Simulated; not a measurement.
Crystal: EuGe3Pt.

```
Pt Eu Ge
1.0
    -2.23165    2.23165    5.03125
     2.23165   -2.23165    5.03125
     2.23165    2.23165   -5.03125
Pt Eu Ge
1 1 3
Cartesian
  0.0000 0.0000 6.5156
  0.0000 0.0000 0.0000
  2.2317 0.0000 2.5849
  0.0000 2.2317 2.5849
  0.0000 0.0000 4.0703
```

Base run:

```yaml
Program: an electronic-structure code
Functional: PBEsol
Potentials_or_basis: built-in PAW
Cutoff: "420 eV (not typed: the program's choice for these potentials)"
k_mesh: 8 × 8 × 8
Occupations: fermi-dirac, width 0.05 eV
Spin: collinear spin, ferromagnetic start
Starting_moments: "[0.0, 7.0, 0.0, 0.0, 0.0] μB"
```

Its results: band gap on the k mesh none (metal or under the smearing width); pressure -1.9 GPa; net moment 6.77 μB per cell; site moments Pt -0.02; Eu +6.73; Ge -0.01 μB; largest force 0.154 eV/Å.

Q: The run is repeated on the same cell with these changes: functional from PBEsol to PBE; occupations from fermi-dirac, width 0.05 eV to gaussian, width 0.015 eV. What comes out?

A: Band gap on the k mesh none (metal or under the smearing width); pressure 2.5 GPa; net moment 6.79 μB per cell; site moments Pt -0.01; Eu +6.74; Ge -0.01 μB; largest force 0.158 eV/Å.

Caveats: without U or exact exchange the f levels are misplaced, which can close gaps and shift moments and volumes; spin-orbit coupling is left out, which moves the levels of the heavy elements (some runs); the PAW data sets come from PBE, with cores solved anew for the run's functional, which leaves a small shift of forces and pressure (some runs).

Wall time of the runs with 5 atoms in the input: PBE single point, 47 s; PBEsol band structure, 1.7 min. They ran on 2 threads of Intel Xeon Platinum 8259CL (Skylake/Cascade Lake). Launch command: `dft run input.yaml --threads 2 --pin off --max-ram 5632MiB --backend cpu --events-out ev --progress --plain --runs-dir out`. Each time covers all that its run computed. The hosts were shared with other jobs. The program was a development build.
